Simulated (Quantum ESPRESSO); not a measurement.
# Grüneisen parameters and expansion of PbSe (Fm-3m), part 2 of 7

Which modes of PbSe drive its thermal expansion?

What experiment has found for this phase:
- heat capacity C_P per formula unit 50 J/mol/K near room temperature (given in “The role of ionized impurity scattering on the thermoelectric performances of rock salt AgPbmSnSe2+m”, 2016, arxiv:1604.03822)

Quantum ESPRESSO 7.5; DFT LDA, scalar-relativistic, plane waves, GBRV ultrasoft pseudopotentials.

So far. Step 2 (Probe on a coarse mesh): The start is under -2.3 GPa at this level and looks like an insulator or semiconductor on this mesh.

## (3) Finding the static equilibrium

Phonons are second derivatives about a minimum, so cell and atoms are relaxed first, inside the symmetry of the start.

Contents of relax.in:

```
&control
   calculation = 'vc-relax'
   prefix = 'x'
   outdir = './tmp'
   pseudo_dir = './pseudo'
   tprnfor = .true.
   tstress = .true.
   forc_conv_thr = 2.0d-05
   etot_conv_thr = 1.0d-07
   nstep = 40
/
&system
   ibrav = 0
   nat = 2
   ntyp = 2
   ecutwfc = 30.0
   ecutrho = 180.0
   occupations = 'smearing'
   smearing = 'gaussian'
   degauss = 0.002
/
&electrons
   conv_thr = 1.0d-11
   mixing_beta = 0.7
   electron_maxstep = 100
/
&ions
/
&cell
   press_conv_thr = 0.1
/
ATOMIC_SPECIES
 Pb    207.2000  Pb.upf
 Se     78.9710  Se.upf
CELL_PARAMETERS angstrom
     0.000000000    3.060650000    3.060650000
     3.060650000    0.000000000    3.060650000
     3.060650000    3.060650000    0.000000000
ATOMIC_POSITIONS crystal
 Pb     0.000000000   0.000000000   0.000000000
 Se     0.500000000   0.500000000   0.500000000
K_POINTS automatic
 10 10 10 0 0 0
```

On the command line:

```console
> OMP_NUM_THREADS=1 mpirun -n 8 pw.x -nk 8 -in relax.in > relax.out
```

The program printed:

```text
[banner, memory and clock lines left out]
Program PWSCF v.7.5

     Message from routine setup:
     using ibrav=0 with symmetry is DISCOURAGED, use correct ibrav instead

     G-vector sticks info

     bravais-lattice index     =            0
     lattice parameter (alat)  =       8.1795  a.u.
     unit-cell volume          =     386.9614 (a.u.)^3
     number of atoms/cell      =            2
     number of atomic types    =            2
     number of electrons       =        20.00
     number of Kohn-Sham states=           14
     kinetic-energy cutoff     =      30.0000  Ry
     charge density cutoff     =     180.0000  Ry
     scf convergence threshold =      1.0E-11
     mixing beta               =       0.7000
     number of iterations used =            8  plain     mixing
     energy convergence thresh.=      1.0E-07
     force convergence thresh. =      2.0E-05
     press convergence thresh. =      1.0E-01
     Exchange-correlation= SLA  PZ   NOGX NOGC
                           (   1   1   0   0   0   0   0)
     nstep                     =           40

     celldm(1)=   8.179515  celldm(2)=   0.000000  celldm(3)=   0.000000
     celldm(4)=   0.000000  celldm(5)=   0.000000  celldm(6)=   0.000000

     crystal axes: (cart. coord. in units of alat)
               a(1) = (   0.000000   0.707107   0.707107 )
               a(2) = (   0.707107   0.000000   0.707107 )
               a(3) = (   0.707107   0.707107   0.000000 )

     reciprocal axes: (cart. coord. in units 2 pi/alat)
               b(1) = ( -0.707107  0.707107  0.707107 )
               b(2) = (  0.707107 -0.707107  0.707107 )
               b(3) = (  0.707107  0.707107 -0.707107 )

     PseudoPot. # 1 for Pb read from file:
     ./pseudo/Pb.upf
     Pseudo is Ultrasoft + core correction, Zval = 14.0
     Using radial grid of  899 points,  6 beta functions with:
                l(1) =   0
                l(2) =   0
                l(3) =   1
                l(4) =   1
                l(5) =   2
                l(6) =   2
     Q(r) pseudized with  6 coefficients,  rinner =    1.000   1.000   1.000
                                                       1.000   1.000

     PseudoPot. # 2 for Se read from file:
     ./pseudo/Se.upf
     Pseudo is Ultrasoft + core correction, Zval =  6.0
     Using radial grid of  877 points,  6 beta functions with:
                l(1) =   0
                l(2) =   0
                l(3) =   1
                l(4) =   1
                l(5) =   2
                l(6) =   2
     Q(r) pseudized with  8 coefficients,  rinner =    1.300   1.300   1.300
                                                       1.300   1.300

     atomic species   valence    mass     pseudopotential
     Pb               14.00   207.20000     Pb( 1.00)
     Se                6.00    78.97100     Se( 1.00)

     48 Sym. Ops., with inversion, found

   Cartesian axes

     site n.     atom                  positions (alat units)
         1        Pb     tau(   1) = (   0.0000000   0.0000000   0.0000000  )
         2        Se     tau(   2) = (   0.7071068   0.7071068   0.7071068  )

     number of k points=    47  Gaussian smearing, width (Ry)=  0.0020
                       cart. coord. in units 2pi/alat
        k(    1) = (   0.0000000   0.0000000   0.0000000), wk =   0.0020000
        k(    2) = (   0.0707107   0.0707107  -0.0707107), wk =   0.0160000
        k(    3) = (   0.1414214   0.1414214  -0.1414214), wk =   0.0160000
        k(    4) = (   0.2121320   0.2121320  -0.2121320), wk =   0.0160000
        k(    5) = (   0.2828427   0.2828427  -0.2828427), wk =   0.0160000
        k(    6) = (  -0.3535534  -0.3535534   0.3535534), wk =   0.0080000
        k(    7) = (   0.1414214  -0.0000000   0.0000000), wk =   0.0120000
        k(    8) = (   0.2121320   0.0707107  -0.0707107), wk =   0.0480000
        k(    9) = (   0.2828427   0.1414214  -0.1414214), wk =   0.0480000
        k(   10) = (   0.3535534   0.2121320  -0.2121320), wk =   0.0480000
        k(   11) = (  -0.2828427  -0.4242641   0.4242641), wk =   0.0480000
        k(   12) = (  -0.2121320  -0.3535534   0.3535534), wk =   0.0480000
        k(   13) = (  -0.1414214  -0.2828427   0.2828427), wk =   0.0480000
        k(   14) = (  -0.0707107  -0.2121320   0.2121320), wk =   0.0480000
        k(   15) = (   0.0000000  -0.1414214   0.1414214), wk =   0.0240000
        k(   16) = (   0.2828427  -0.0000000   0.0000000), wk =   0.0120000
[...]
Dense  grid:    15665 G-vectors     FFT dimensions: (  36,  36,  36)

     Smooth grid:     8609 G-vectors     FFT dimensions: (  30,  30,  30)

     Check: negative core charge=   -0.000003

     Initial potential from superposition of free atoms

     starting charge      19.9981, renormalised to      20.0000

     negative rho (up, down):  1.796E-02 0.000E+00
     Starting wfcs are   13 randomized atomic wfcs +    1 random wfcs

     per-process dynamical memory:    24.0 Mb

     Self-consistent Calculation

     iteration #  1     ecut=    30.00 Ry     beta= 0.70
     Davidson diagonalization with overlap
     ethr =  1.00E-02,  avg # of iterations =  3.7

     Threshold (ethr) on eigenvalues was too large:
     Diagonalizing with lowered threshold

     Davidson diagonalization with overlap
     ethr =  3.53E-04,  avg # of iterations =  1.0

     negative rho (up, down):  1.687E-02 0.000E+00

     total energy              =    -207.26376945 Ry
     estimated scf accuracy    <       0.06934354 Ry

     iteration #  2     ecut=    30.00 Ry     beta= 0.70
     Davidson diagonalization with overlap
     ethr =  3.47E-04,  avg # of iterations =  2.0

     negative rho (up, down):  1.735E-02 0.000E+00

     total energy              =    -207.28085110 Ry
     estimated scf accuracy    <       0.05395948 Ry

     iteration #  3     ecut=    30.00 Ry     beta= 0.70
     Davidson diagonalization with overlap
     ethr =  2.70E-04,  avg # of iterations =  2.0

     negative rho (up, down):  1.726E-02 0.000E+00

     total energy              =    -207.29284167 Ry
     estimated scf accuracy    <       0.00037696 Ry

     iteration #  4     ecut=    30.00 Ry     beta= 0.70
     Davidson diagonalization with overlap
     ethr =  1.88E-06,  avg # of iterations =  4.9

     negative rho (up, down):  1.729E-02 0.000E+00

     total energy              =    -207.29292760 Ry
     estimated scf accuracy    <       0.00000293 Ry

     iteration #  5     ecut=    30.00 Ry     beta= 0.70
     Davidson diagonalization with overlap
     ethr =  1.47E-08,  avg # of iterations = 11.7

[...]
number of k points=    47  Gaussian smearing, width (Ry)=  0.0020
                       cart. coord. in units 2pi/alat
[...]
k(   40) = (  -0.0000000  -0.2868575   0.4302862), wk =   0.0480000
        k(   41) = (  -0.1434287  -0.5737150   0.7171437), wk =   0.0480000
        k(   42) = (  -0.0717144  -0.5020006   0.6454293), wk =   0.0960000
        k(   43) = (  -0.0000000  -0.4302862   0.5737150), wk =   0.0480000
        k(   44) = (  -0.7171437   0.1434287   0.0000000), wk =   0.0240000
        k(   45) = (  -0.1434287  -0.4302862   0.7171437), wk =   0.0480000
        k(   46) = (  -0.0717144  -0.3585718   0.6454293), wk =   0.0480000
        k(   47) = (  -0.7171437   0.2868575   0.0000000), wk =   0.0240000

     Dense  grid:    15089 G-vectors     FFT dimensions: (  36,  36,  36)

     Smooth grid:     8291 G-vectors     FFT dimensions: (  30,  30,  30)

     Check: negative core charge=   -0.000003

     Initial potential from superposition of free atoms

     starting charge      19.9981, renormalised to      20.0000

[...]
Starting wfcs are   13 randomized atomic wfcs +    1 random wfcs

     per-process dynamical memory:    28.3 Mb

     Self-consistent Calculation

[...]
c_bands:  1 eigenvalues not converged
     c_bands:  2 eigenvalues not converged
     c_bands:  1 eigenvalues not converged
     c_bands:  1 eigenvalues not converged
[...]
total energy              =    -207.29409822 Ry
[...]
iteration #  4     ecut=    30.00 Ry     beta= 0.70
     Davidson diagonalization with overlap
     ethr =  1.59E-06,  avg # of iterations =  2.0

[...]
total energy              =    -207.29413991 Ry
     estimated scf accuracy    <       0.00000135 Ry

     iteration #  5     ecut=    30.00 Ry     beta= 0.70
     Davidson diagonalization with overlap
     ethr =  6.76E-09,  avg # of iterations = 10.9

[...]
total energy              =    -207.29414535 Ry
     estimated scf accuracy    <       0.00000024 Ry

     iteration #  6     ecut=    30.00 Ry     beta= 0.70
     Davidson diagonalization with overlap
     ethr =  1.20E-09,  avg # of iterations =  4.2

     negative rho (up, down):  1.744E-02 0.000E+00

     total energy              =    -207.29414538 Ry
     estimated scf accuracy    <       0.00000001 Ry

     iteration #  7     ecut=    30.00 Ry     beta= 0.70
     Davidson diagonalization with overlap
     ethr =  7.30E-11,  avg # of iterations =  6.9

     negative rho (up, down):  1.744E-02 0.000E+00

     total energy              =    -207.29414540 Ry
     estimated scf accuracy    <          1.1E-09 Ry

     iteration #  8     ecut=    30.00 Ry     beta= 0.70
     Davidson diagonalization with overlap
     ethr =  5.54E-12,  avg # of iterations =  4.6

     negative rho (up, down):  1.744E-02 0.000E+00

     total energy              =    -207.29414540 Ry
     estimated scf accuracy    <          2.7E-10 Ry

     iteration #  9     ecut=    30.00 Ry     beta= 0.70
     Davidson diagonalization with overlap
     ethr =  1.35E-12,  avg # of iterations =  5.4

     negative rho (up, down):  1.744E-02 0.000E+00

     total energy              =    -207.29414540 Ry
     estimated scf accuracy    <          2.3E-11 Ry

     iteration # 10     ecut=    30.00 Ry     beta= 0.70
     Davidson diagonalization with overlap
     ethr =  1.14E-13,  avg # of iterations =  4.4

     negative rho (up, down):  1.744E-02 0.000E+00

     total energy              =    -207.29414540 Ry
     estimated scf accuracy    <          1.6E-12 Ry

     iteration # 11     ecut=    30.00 Ry     beta= 0.70
     Davidson diagonalization with overlap
     ethr =  1.00E-13,  avg # of iterations =  1.3

     negative rho (up, down):  1.744E-02 0.000E+00

     End of self-consistent calculation

          k = 0.0000 0.0000 0.0000 (   965 PWs)   bands (ev):

[...]
k = 0.2869 0.0000-0.0000 (  1010 PWs)   bands (ev):

[...]
k = 0.3586 0.0717-0.0717 (  1021 PWs)   bands (ev):

[...]
k = 0.4303 0.1434-0.1434 (  1032 PWs)   bands (ev):

[...]
k = 0.4303-0.0000 0.0000 (  1022 PWs)   bands (ev):

[...]
k = 0.5020 0.0717-0.0717 (  1033 PWs)   bands (ev):

[...]
k = 0.5737 0.0000-0.0000 (  1030 PWs)   bands (ev):

[...]
k = 0.0000-0.5737 0.5737 (  1029 PWs)   bands (ev):

[...]
k =-0.7171 0.0000 0.0000 (  1034 PWs)   bands (ev):

[...]
k = 0.2869 0.1434-0.0000 (  1024 PWs)   bands (ev):

[...]
k = 0.3586 0.2151-0.0717 (  1032 PWs)   bands (ev):

[...]
k = 0.4303 0.1434-0.0000 (  1036 PWs)   bands (ev):

[...]
k =-0.1434-0.4303 0.5737 (  1037 PWs)   bands (ev):

[...]
k =-0.0717-0.3586 0.5020 (  1034 PWs)   bands (ev):

[...]
k =-0.0000-0.2869 0.4303 (  1031 PWs)   bands (ev):

    -8.3624  -8.3092  -8.2885  -8.2661  -8.2605  -4.3201   0.0532   4.7315
[...]
k =-0.1434-0.5737 0.7171 (  1032 PWs)   bands (ev):

    -8.4288  -8.3084  -8.2845  -8.2510  -8.2457  -4.0504   0.4996   4.0543
[...]
k =-0.0717-0.5020 0.6454 (  1026 PWs)   bands (ev):

    -8.4268  -8.3006  -8.2908  -8.2573  -8.2430  -3.9007   0.3049   3.6869
[...]
k =-0.0000-0.4303 0.5737 (  1036 PWs)   bands (ev):

    -8.4076  -8.3005  -8.2873  -8.2681  -8.2462  -3.9072   0.0618   3.8137
     4.9428   7.0728  10.6828  12.6836  13.6476  15.1856

          k =-0.7171 0.1434 0.0000 (  1030 PWs)   bands (ev):

    -8.4500  -8.3103  -8.2812  -8.2479  -8.2401  -3.8601   0.6385   3.2842
     4.7708   5.7314  12.2881  12.8619  14.3971  14.5003

          k =-0.1434-0.4303 0.7171 (  1031 PWs)   bands (ev):

    -8.4047  -8.3002  -8.2907  -8.2666  -8.2459  -3.9789   0.1133   4.3655
     4.4084   7.3351  10.4465  12.9819  13.1530  15.4204

          k =-0.0717-0.3586 0.6454 (  1036 PWs)   bands (ev):

    -8.4091  -8.3014  -8.2796  -8.2783  -8.2430  -3.8894   0.0996   4.1221
     4.2191   7.6419  10.1439  13.2179  13.3517  16.0197

          k =-0.7171 0.2869 0.0000 (  1032 PWs)   bands (ev):

    -8.4232  -8.2955  -8.2917  -8.2679  -8.2401  -3.8439   0.2702   3.6774
     4.2340   7.2427  10.7466  13.0107  13.7865  15.5026

     the Fermi energy is     8.5453 ev

!    total energy              =    -207.29414540 Ry
     estimated scf accuracy    <          8.1E-14 Ry
     smearing contrib. (-TS)   =      -0.00000517 Ry
     internal energy E=F+TS    =    -207.29414023 Ry

     The total energy is F=E-TS. E is the sum of the following terms:
     one-electron contribution =     -37.46604936 Ry
     hartree contribution      =      31.92143492 Ry
     xc contribution           =     -92.43884439 Ry
     ewald contribution        =    -109.31068140 Ry

     convergence has been achieved in  11 iterations

     negative rho (up, down):  1.744E-02 0.000E+00

     Forces acting on atoms (cartesian axes, Ry/au):

     atom    1 type  1   force =    -0.00000000    0.00000000    0.00000000
     atom    2 type  2   force =     0.00000000   -0.00000000    0.00000000

     Total force =     0.000000     Total SCF correction =     0.000000

     Computing stress (Cartesian axis) and pressure

     negative rho (up, down):  1.744E-02 0.000E+00
          total   stress  (Ry/bohr**3)                   (kbar)     P=        0.16
   0.00000106   0.00000000   0.00000000            0.16        0.00        0.00
   0.00000000   0.00000106  -0.00000000            0.00        0.16       -0.00
   0.00000000  -0.00000000   0.00000106            0.00       -0.00        0.16

     XML data file, charge density, pseudopotentials, collected wavefunctions
```

Run time: 12 s. Hardware: 8 MPI ranks of Arm Neoverse V2, shared host; 95 s of CPU time.

Step by step:

| step | energy less that of the first step (eV) | largest force (eV/Å) | volume (Å³) |
| --- | --- | --- | --- |
| 1 | 0.0000 | 0.0000 | 57.34 |
| 2 | -0.0079 | 0.0000 | 56.69 |
| 3 | -0.0153 | 0.0000 | 55.72 |
| 4 | -0.0170 | 0.0000 | 54.94 |
| 5 | -0.0170 | 0.0000 | 54.97 |
| 6 | -0.0170 | 0.0000 | 54.97 |
| 7 | -0.0162 | 0.0000 | 54.97 |

| conventional cell, symmetrised | before | after | change |
| --- | --- | --- | --- |
| a (Å) | 6.121 | 6.036 | -1.4 % |
| b (Å) | 6.121 | 6.036 | -1.4 % |
| c (Å) | 6.121 | 6.036 | -1.4 % |
| volume (Å³/atom) | 28.67 | 27.48 | -4.1 % |

Final coordinates:

```cif
data_structure
_symmetry_space_group_name_H-M 'P 1'
_symmetry_Int_Tables_number 1
_cell_length_a 4.2678
_cell_length_b 4.2678
_cell_length_c 4.2678
_cell_angle_alpha 60.000
_cell_angle_beta 60.000
_cell_angle_gamma 60.000
_cell_volume 54.97
loop_
_atom_site_label
_atom_site_type_symbol
_atom_site_fract_x
_atom_site_fract_y
_atom_site_fract_z
_atom_site_occupancy
Pb1 Pb 0.00000 0.00000 0.00000 1
Se2 Se 0.50000 0.50000 0.50000 1
```

This step gave:

```
volume per atom   : 27.48 Å³
pressure          : 0.016 GPa
gap on the k-mesh : 0.04060 eV
```

After the last step pw.x solved the final cell once more on a basis chosen for it, which moves the energy without moving the atoms.

(Part 2 of 7 ends here.)

[Logs are printed without paths, hosts, clocks, repeated set-up lines and the standing remarks that a program may print on its own settings, such as how far it seeks lower states.]

[Hosts, paths, dates, database ids (printed as entryN), source tags and the programs' standing remarks are cut or masked in the printed files.]

[A step with changed settings may run another functional than the one named; its input shows which.]

[Of the runs on displaced cells, only some may be shown.]
